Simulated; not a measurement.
Input and command of a plane-wave DFT calculation:

```yaml
crystal:
  lattice:
    - [-2.9305, -2.9305, 0.0]
    - [2.9305, -2.9305, 0.0]
    - [0.0, 0.0, 12.222]
  atoms:
    - { symbol: In, position: [0.0, 0.0, 0.8991470299] }
    - { symbol: In, position: [0.5, 0.5, 0.179829406] }
    - { symbol: In, position: [0.0, 0.0, 0.4196019473] }
    - { symbol: In, position: [0.5, 0.5, 0.6593744886] }
    - { symbol: P, position: [0.5, 0.0, 0.2997156766] }
    - { symbol: P, position: [0.0, 0.5, 0.539488218] }
    - { symbol: P, position: [0.5, 0.0, 0.7792607593] }
    - { symbol: P, position: [0.0, 0.5, 0.0599431353] }
basis:
  ecutwfc: 420
kpoints:
  mp_grid: { grid: [7, 7, 3] }
hamiltonian:
  xc: pbe
scf:
  occupations: { method: gaussian, width: 0.05 }
output:
  forces: true
  stress: true
  eigenvalues: true
```

```bash
dft run input.yaml --threads 2 --pin off --max-ram 5120MiB --backend cpu --events-out ev --progress --plain --runs-dir out
```

Processor: Arm Neoverse V2, 2 threads, on a host shared with other jobs.

Problem. How long does it run, and how much memory does it take?

Solution. About 13 s on 2 threads of Arm Neoverse V2, with other jobs on the host, peak memory 0.53 GiB. It solves 44 bands at 32 k points (the mesh reduced by symmetry) with about 4097 plane waves, in 8 SCF iterations.
